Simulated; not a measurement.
# Co3Sn2: a faulty run and its cure

Intended: Co3Sn2, PBEsol, plane waves and PAW. The input:

```yaml
crystal:
  lattice:
    - [4.2229921449, 0.0, 0.0]
    - [-2.1114960725, 3.6572184775, 0.0]
    - [0.0, 0.0, 5.066854]
  atoms:
    - { symbol: Co, position: [0.0, 0.0, 0.746357], spin: 1.25 }
    - { symbol: Co, position: [0.0, 0.0, 0.253643], spin: 1.25 }
    - { symbol: Co, position: [0.6666666667, 0.3333333333, 0.0], spin: 0.55 }
    - { symbol: Sn, position: [0.6666666667, 0.3333333333, 0.5] }
    - { symbol: Sn, position: [0.3333333333, 0.6666666667, 0.0] }
basis:
  ecutwfc: 420
kpoints:
  mp_grid: { grid: [12, 12, 8] }
hamiltonian:
  xc: pbesol
scf:
  occupations: { method: gaussian, width: 0.1 }
  max_iter: 1
output:
  forces: true
  stress: true
  eigenvalues: true
  populations: true
magnetization:
  spin_polarized: true
```

Command:

```bash
dft run input.yaml --threads 1 --pin off --max-ram 2560MiB --backend cpu --events-out ev --progress --plain --runs-dir out
```

The program printed (HF is the Harris–Foulkes energy, dr2 the density residual in eV):

```text
Pseudopotential: Co, paw, valence charge 17, recommended cutoff 420 eV (normal)
Pseudopotential: Sn, paw, valence charge 14, recommended cutoff 420 eV (normal)
Crystal: 5 atoms, lattice volume = 78.255 Å³
Basis set: ecut = 420 eV, 1499 PW (Γ), exchange–correlation on 60×60×72 points (8 copies of the dense FFT grid, shifted against one another)
Bands: 50, of which v1, the nominal top of the filled ones, is band 40 counted from 1 (39 counted from 0)
Symmetry: 12 space group operations
Space group: P-6m2 (ITA 187), of the structure as read, at distance tolerance 4.3e-5 Å
k-points: 95 of 1152 (time reversal used)
PAW frozen core: Co, regenerated for the run's functional, and the local potential with it (the file was generated under x = pbe(κ = 0.804, μ = 0.2195), c = pbe(β = 0.0667))
PAW frozen core: Sn, regenerated for the run's functional, and the local potential with it (the file was generated under x = pbe(κ = 0.804, μ = 0.2195), c = pbe(β = 0.0667))
Initial density: superposition of atomic densities
Starting moments: Σ|m| = 3.05 μB on 3 of 5 sites
SCF iter   1: HF=-27174.932418 eV  Δρ=5.18e-2 (↑2.63e-2 ↓5.18e-2) dr2=1.96e0  dr2_m=8.16e-1  M=3.559 μB ∫|m|=3.910 μB
spin=Collinear: Kerker preconditioning applied to the charge; magnetization (m = ρ↑ − ρ↓) channel mixes plain (no charge-response kernel on spin).
Error: did not converge after 1 iterations: dr2 = 1.96e0 (threshold 1.00e-7), under the density mixer `msr1`, which `scf.mixing.algorithm: auto` chose by the deck's other keys (type `scf.mixing.algorithm: msr1` to keep it); raise `scf.max_iter`, which need not help a stalled SCF …
```

**Question.** Which fault does the input hold?
A. An atom left out of the cell, with fixed occupations
B. Cartesian positions typed as fractional ones
C. Too few SCF iterations allowed
D. No empty bands beside a smearing
E. An atom listed twice

**Answer.** C. The limit came before the density residual met its threshold. The cure is a higher or no limit.

Fix (which also takes the starting moments of the reference run):

```diff
 crystal:
   atoms:
-    - { symbol: Co, position: [0.0, 0.0, 0.746357], spin: 1.25 }
-    - { symbol: Co, position: [0.0, 0.0, 0.253643], spin: 1.25 }
-    - { symbol: Co, position: [0.6666666667, 0.3333333333, 0.0], spin: 0.55 }
+    - { symbol: Co, position: [0.0, 0.0, 0.746357], spin: 1.28 }
+    - { symbol: Co, position: [0.0, 0.0, 0.253643], spin: 1.28 }
+    - { symbol: Co, position: [0.66666667, 0.33333333, 0.0], spin: 0.61 }
 scf:
-  max_iter: 1
```

Result of the mended run: a largest force of 0.002 eV/Å, site moments (μB) Co +1.14 (×2), Co +0.50.

The mended run took 2.3 min on 1 thread of Intel(R) Xeon(R) Platinum 8259CL CPU @ 2.50GHz (Skylake/Cascade Lake), with other jobs on the host, peak memory 0.78 GiB.